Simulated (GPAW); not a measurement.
# Mo (P-1) in GPAW: relaxation of cell and atoms with PBE+D3(BJ)

Aim: the relaxation of cell and atoms of Mo with PBE+D3(BJ).

Everything below comes from runs of GPAW 26.7.0. Logs are shortened: lines on timing, memory, paths and dates and some standing lists are left out, and cuts for length are marked. The log counts tension as positive stress, the text compression.

## (1) The cell of the first run

The typed cell holds 1 atom: a = 2.825 Å, b = 2.722 Å, c = 2.538 Å, α = 89.36°, β = 92.00°, γ = 122.00°.

This isn't the form of Mo at room conditions, which is bcc.

## (2) Relaxation of cell and atoms, PBE+D3(BJ) (cell sheared at random, sigma 0.01, atoms nudged by 0.01 Å)

Contents of run.py:

```python
from ase.calculators.mixing import SumCalculator
from ase.filters import FrechetCellFilter
from ase.io import read, write
from ase.optimize import LBFGS
from dftd3.ase import DFTD3
from gpaw import GPAW, PW

atoms = read('POSCAR')

calc = GPAW(mode=PW(600),
            xc='PBE',
            kpts={'size': (11, 11, 10), 'gamma': True},
            occupations={'name': 'fermi-dirac', 'width': 0.01},
            nbands=16,
            convergence={'density': 1e-05, 'energy': 1e-05},
            eigensolver={'name': 'davidson', 'niter': 4},
            random=True,
            maxiter=75,
            symmetry={'tolerance': 0.001},
            txt='gpaw.txt')
atoms.calc = SumCalculator([calc, DFTD3(method='pbe', damping='d3bj')])
opt = LBFGS(FrechetCellFilter(atoms), trajectory='relax.traj', logfile='-')
done = opt.run(fmax=0.05, steps=60)
calc.write('gs.gpw')
write('result.traj', atoms)
print('Converged:', done)
print('Cell:', atoms.cell.cellpar().round(4))
print('Volume:', round(atoms.get_volume(), 4))
print(atoms.get_scaled_positions().round(5))
```

Contents of POSCAR:

```
Mo
1.0
    2.8244807000     -0.0180516400     -0.0483609000
   -1.4278735300      2.3175461800      0.0145522700
   -0.0451728600     -0.0103847700      2.5373308300
Mo
1
Direct
    0.0000000000      0.0000000000      0.5000000000
```

Potentials or basis: GPAW PAW data sets (gpaw-data 1.2.1), pw.

Command:

```
> OMP_NUM_THREADS=1 python run.py
```

gpaw.txt:

```text
__  _  _
 | _ |_)|_||  |
 |__||  | ||/\| - 26.7.0

Input parameters:
  mode=PW(ecut=600.0),
  convergence={'density': 1e-05, 'energy': 1e-05},
  eigensolver=Davidson(niter=4),
  kpts=MonkhorstPack(size=(11, 11, 10), gamma=True),
  maxiter=75,
  nbands=16,
  occupations=Occupations(name='fermi-dirac', width=0.01),
  random=True,
  symmetry=Symmetry(tolerance=0.001),
  xc=XC(name='PBE')
Initializing wave functions with random numbers

       Mo

Atoms  # Å, Bohr magnetons
|   | symbol |         x |         y |        z |    initial magnetic moments |
|---|--------|-----------|-----------|----------|-----------------------------|
| 0 |     Mo | -0.022586 | -0.005192 | 1.268665 | ( 0.0000,  0.0000,  0.0000) |

Unit cell  # Å
| periodic |         x |         y |         z |  lengths |     angles |
|----------|-----------|-----------|-----------|----------|------------|
|      yes |  2.824481 | -0.018052 | -0.048361 | 2.824952 |  89.358383 |
|      yes | -1.427874 |  2.317546 |  0.014552 | 2.722142 |  91.999315 |
|      yes | -0.045173 | -0.010385 |  2.537331 | 2.537754 | 122.004424 |

Number of symmetries: 2
Symmetry operations  # r_c * U_cc + t_c -> r_c
|   | kind |            matrix            |
|---|------|------------------------------|
| 0 |  E   |  1, 0, 0,  0, 1, 0,  0, 0, 1 |
| 1 |  i   | -1, 0, 0,  0,-1, 0,  0, 0,-1 |
[... 140 lines left out ...]
| band index |      eig [eV] | occ [0-2] |
|------------|---------------|-----------|
|          0 |       -48.624 |     2.000 |
|          1 |       -22.032 |     2.000 |
|          2 |       -21.913 |     2.000 |
|          3 |       -21.830 |     2.000 |
|          4 |         5.734 |     2.000 |
|          5 |         8.212 |     2.000 |
[... 8 lines left out ...]
|         14 |        36.593 |     0.000 |
|         15 |        38.677 |     0.000 |

No gap
No difference between direct/indirect transitions

Stress tensor  # eV/Ang^3
|         x |         y |        z |
|-----------|-----------|----------|
| -0.043503 |  0.000558 | 0.017396 |
|  0.000558 | -0.031837 | 0.004261 |
|  0.017396 |  0.004261 | 0.021042 |

Forces  # eV/Ang
|       x |       y |       z |
|---------|---------|---------|
| 0.00000 | 0.00000 | 0.00000 |  # Mo   0

Interpolating wave functions to new cell

       Mo

Atoms  # Å, Bohr magnetons
|   | symbol |         x |         y |        z |    initial magnetic moments |
|---|--------|-----------|-----------|----------|-----------------------------|
| 0 |     Mo | -0.027774 | -0.006445 | 1.250320 | ( 0.0000,  0.0000,  0.0000) |

Unit cell  # Å
| periodic |         x |         y |         z |  lengths |     angles |
|----------|-----------|-----------|-----------|----------|------------|
|      yes |  2.825891 | -0.018358 | -0.059169 | 2.826570 |  89.206005 |
|      yes | -1.428871 |  2.312177 |  0.017853 | 2.718116 |  92.470031 |
|      yes | -0.055548 | -0.012889 |  2.500640 | 2.501291 | 122.087961 |
[... 305 lines left out ...]
convergence criteria:
- Maximum integral of absolute [dens]ity change: 1e-05 electrons / valence electron
- Maximum [total energy] change in last 3 cyles: 1e-05 eV / valence electron
- Maximum integral of absolute [eigenst]ate change: 4e-08 eV^2 / valence electron
maximum number of iterations: 75

SCF iterations
|iter     | |      energy | eigst |  dens |
|---------|-|-------------|-------|-------|
|iter:   1| |  -10.426354 |       |       |
|iter:   2| |  -10.424714 | -4.37 | -1.97 |
|iter:   3| |  -10.415832 | -4.53 | -2.00 |
|iter:   4| |  -10.415868 | -6.89 | -2.86 |
|iter:   5| |  -10.415893c| -7.26 | -3.27 |
|iter:   6| |  -10.415896c| -8.26c| -3.88 |
|iter:   7| |  -10.415896c|-10.11c| -4.77 |
|iter:   8| |  -10.415896c|-10.61c| -5.19c|

Converged in 8 steps
Energy contributions relative to reference atoms: (reference = -110134.072632)

Energy contributions:
  Kinetic:          -9.164472
  Coulomb:           5.324968
  Zero:             -0.327214
  External:          0.000000
  Xc:               -6.249050
  Entropy:          -0.000257
  Spinorbit:         0.000000
  ----------------------------
  Free energy:     -10.416024
  Extrapolated:    -10.415896
[... 751 lines left out ...]
convergence criteria:
- Maximum integral of absolute [dens]ity change: 1e-05 electrons / valence electron
- Maximum [total energy] change in last 3 cyles: 1e-05 eV / valence electron
- Maximum integral of absolute [eigenst]ate change: 4e-08 eV^2 / valence electron
maximum number of iterations: 75

SCF iterations
|iter     | |      energy | eigst |  dens |
|---------|-|-------------|-------|-------|
|iter:   1| |  -10.419917 |       |       |
|iter:   2| |  -10.418000 | -4.40 | -1.94 |
|iter:   3| |  -10.406997 | -4.30 | -1.98 |
|iter:   4| |  -10.407004 | -6.61 | -2.85 |
|iter:   5| |  -10.407022c| -7.29 | -3.30 |
|iter:   6| |  -10.407025c| -8.42c| -3.89 |
|iter:   7| |  -10.407025c|-10.09c| -4.75 |
|iter:   8| |  -10.407025c|-10.54c| -5.17c|

Converged in 8 steps
Energy contributions relative to reference atoms: (reference = -110134.072632)

Energy contributions:
  Kinetic:          -9.663909
  Coulomb:           5.738121
  Zero:             -0.326026
  External:          0.000000
  Xc:               -6.155078
  Entropy:          -0.000266
  Spinorbit:         0.000000
  ----------------------------
  Free energy:     -10.407158
  Extrapolated:    -10.407025
[... 607 lines left out ...]
Stress tensor  # eV/Ang^3
|         x |         y |         z |
|-----------|-----------|-----------|
| -0.056483 | -0.000524 |  0.007445 |
| -0.000524 | -0.033754 |  0.004954 |
|  0.007445 |  0.004954 | -0.040523 |

Forces  # eV/Ang
|       x |       y |       z |
|---------|---------|---------|
| 0.00000 | 0.00000 | 0.00000 |  # Mo   0

Interpolating wave functions to new cell

       Mo

Atoms  # Å, Bohr magnetons
|   | symbol |        x |        y |        z |    initial magnetic moments |
|---|--------|----------|----------|----------|-----------------------------|
| 0 |     Mo | 0.004437 | 0.001382 | 1.236914 | ( 0.0000,  0.0000,  0.0000) |

Unit cell  # Å
| periodic |         x |         y |         z |  lengths |     angles |
|----------|-----------|-----------|-----------|----------|------------|
|      yes |  2.822186 | -0.003640 | -0.005909 | 2.822194 |  89.991736 |
|      yes | -1.414376 |  2.328028 |  0.002864 | 2.724001 |  89.914548 |
|      yes |  0.008873 |  0.002765 |  2.473827 | 2.473845 | 121.354424 |

Number of symmetries: 2
Symmetry operations  # r_c * U_cc + t_c -> r_c
|   | kind |            matrix            |
|---|------|------------------------------|
| 0 |  E   |  1, 0, 0,  0, 1, 0,  0, 0, 1 |
| 1 |  i   | -1, 0, 0,  0,-1, 0,  0, 0,-1 |

BZ-sampling:
  Number of BZ points: 1210
  Number of IBZ points: 606
[... 98 lines left out ...]
convergence criteria:
- Maximum integral of absolute [dens]ity change: 1e-05 electrons / valence electron
- Maximum [total energy] change in last 3 cyles: 1e-05 eV / valence electron
- Maximum integral of absolute [eigenst]ate change: 4e-08 eV^2 / valence electron
maximum number of iterations: 75

SCF iterations
|iter     | |      energy | eigst |  dens |
|---------|-|-------------|-------|-------|
|iter:   1| |  -10.422126 |       |       |
|iter:   2| |  -10.419566 | -3.77 | -1.82 |
|iter:   3| |  -10.402875 | -4.07 | -1.85 |
|iter:   4| |  -10.402856 | -6.16 | -2.75 |
|iter:   5| |  -10.402857c| -7.00 | -3.16 |
|iter:   6| |  -10.402857c| -8.97c| -4.33 |
|iter:   7| |  -10.402857c|-10.14c| -4.84 |
|iter:   8| |  -10.402857c|-11.37c| -5.64c|

Converged in 8 steps
Energy contributions relative to reference atoms: (reference = -110134.072632)

Energy contributions:
  Kinetic:          -9.590370
  Coulomb:           5.665662
  Zero:             -0.326035
  External:          0.000000
  Xc:               -6.151950
  Entropy:          -0.000329
  Spinorbit:         0.000000
  ----------------------------
  Free energy:     -10.403021
  Extrapolated:    -10.402857
[... 27 lines left out ...]
Stress tensor  # eV/Ang^3
|         x |         y |         z |
|-----------|-----------|-----------|
| -0.046507 | -0.000064 | -0.001024 |
| -0.000064 | -0.034849 | -0.000408 |
| -0.001024 | -0.000408 | -0.055521 |

Forces  # eV/Ang
|       x |       y |       z |
|---------|---------|---------|
| 0.00000 | 0.00000 | 0.00000 |  # Mo   0

Interpolating wave functions to new cell

       Mo

Atoms  # Å, Bohr magnetons
|   | symbol |        x |        y |        z |    initial magnetic moments |
|---|--------|----------|----------|----------|-----------------------------|
| 0 |     Mo | 0.004243 | 0.006250 | 1.241852 | ( 0.0000,  0.0000,  0.0000) |

Unit cell  # Å
| periodic |         x |         y |         z |  lengths |     angles |
|----------|-----------|-----------|-----------|----------|------------|
|      yes |  2.782380 | -0.000958 | -0.005191 | 2.782385 |  89.606416 |
|      yes | -1.391501 |  2.351335 |  0.011689 | 2.732249 |  89.911253 |
|      yes |  0.008485 |  0.012500 |  2.483704 | 2.483750 | 120.636586 |

Number of symmetries: 2
Symmetry operations  # r_c * U_cc + t_c -> r_c
|   | kind |            matrix            |
|---|------|------------------------------|
| 0 |  E   |  1, 0, 0,  0, 1, 0,  0, 0, 1 |
| 1 |  i   | -1, 0, 0,  0,-1, 0,  0, 0,-1 |

BZ-sampling:
  Number of BZ points: 1210
  Number of IBZ points: 606
[... 1659 lines left out ...]
convergence criteria:
- Maximum integral of absolute [dens]ity change: 1e-05 electrons / valence electron
- Maximum [total energy] change in last 3 cyles: 1e-05 eV / valence electron
- Maximum integral of absolute [eigenst]ate change: 4e-08 eV^2 / valence electron
maximum number of iterations: 75

SCF iterations
|iter     | |      energy | eigst |  dens |
|---------|-|-------------|-------|-------|
|iter:   1| |  -10.443845 |       |       |
|iter:   2| |  -10.439881 | -3.87 | -1.79 |
|iter:   3| |  -10.415961 | -3.83 | -1.82 |
|iter:   4| |  -10.415938 | -6.56 | -2.75 |
|iter:   5| |  -10.415948c| -7.39 | -3.15 |
|iter:   6| |  -10.415950c| -8.33c| -3.81 |
|iter:   7| |  -10.415950c| -9.60c| -4.65 |
|iter:   8| |  -10.415950c|-10.58c| -5.24c|

Converged in 8 steps
Energy contributions relative to reference atoms: (reference = -110134.072632)

Energy contributions:
  Kinetic:         -10.008385
  Coulomb:           5.975191
  Zero:             -0.322913
  External:          0.000000
  Xc:               -6.059674
  Entropy:          -0.000337
  Spinorbit:         0.000000
  ----------------------------
  Free energy:     -10.416118
  Extrapolated:    -10.415950
[... 221 lines left out ...]
Stress tensor  # eV/Ang^3
|         x |         y |         z |
|-----------|-----------|-----------|
| -0.043510 | -0.000035 |  0.000509 |
| -0.000035 | -0.042575 |  0.000482 |
|  0.000509 |  0.000482 | -0.039968 |

Forces  # eV/Ang
|       x |       y |       z |
|---------|---------|---------|
| 0.00000 | 0.00000 | 0.00000 |  # Mo   0

# Writing to gs.gpw (mode='')
```

Wall time 37 min (1 thread of Arm Neoverse V1, shared host); peak memory 0.47 GiB.

What came out:

| Quantity | Value |
| --- | --- |
| Free energy | -11.0968 eV |
| Relaxed volume | 16.32 Å³/atom |
| Relaxed cell | a = 2.913 Å, b = 2.691 Å, c = 2.490 Å, α = 90.03°, β = 90.05°, γ = 123.25° |
| Space group after relaxing (to 0.05 Å) | Cmmm (No. 65) |
| Energy gained by relaxing | 12.2 meV/atom |
| Ionic steps | 21 |
| Pressure after relaxing | -0.1 GPa |
| Band gap on the k mesh | none (metal or under the smearing width) |
| Dispersion energy per atom | -0.682 eV |

The path:
```csv
step,energy change (eV),largest force (eV/Å),pressure (GPa),volume (Å³)
1,0.0000,0.0000,-3.76,16.54
2,-0.0127,0.0000,-0.24,16.27
3,-0.0212,0.0000,1.55,16.14
4,-0.0709,0.0000,6.07,15.85
5,-0.0072,0.0000,3.43,16.07
6,-0.0036,0.0000,-1.48,16.37
7,-0.0076,0.0000,0.21,16.25
8,-0.0075,0.0000,0.28,16.25
9,-0.0078,0.0000,0.15,16.26
10,-0.0104,0.0000,0.10,16.28
11,-0.0039,0.0000,0.39,16.24
12,-0.0014,0.0000,0.07,16.25
13,-0.0075,0.0000,0.25,16.26
14,0.2808,0.0000,8.28,16.38
15,-0.0123,0.0000,0.40,16.31
16,-0.0118,0.0000,0.23,16.28
17,-0.0136,0.0000,0.30,16.30
18,-0.0144,0.0000,0.35,16.30
19,-0.0099,0.0000,0.80,16.26
20,-0.0121,0.0000,-0.53,16.36
21,-0.0122,0.0000,-0.11,16.32
```

Final structure:
```
Mo
1.0
     2.91266   -0.01227   -0.00729
    -1.46632    2.25676    0.00128
     0.00410   -0.00040    2.48986
Mo
1
Direct
  0.00000 0.00000 0.50000
```

Levels at points of the mesh, in eV from the Fermi level:
| k point | band 4 | band 5 | band 6 | band 7 | band 8 | band 9 | band 10 | band 11 |
| --- | --- | --- | --- | --- | --- | --- | --- | --- |
| (0.00, 0.00, 0.00) | -34.21 | -6.81 | -4.44 | -2.21 | 0.21 | 4.03 | 4.36 | 13.00 |
| (0.00, 0.00, 0.50) | -34.23 | -3.53 | -1.19 | 0.11 | 0.24 | 0.65 | 1.07 | 10.88 |

Caveat: the real-space grid changes only in steps as the cell moves; pairwise dispersion overbinds metals, which lowers pressure and volume.
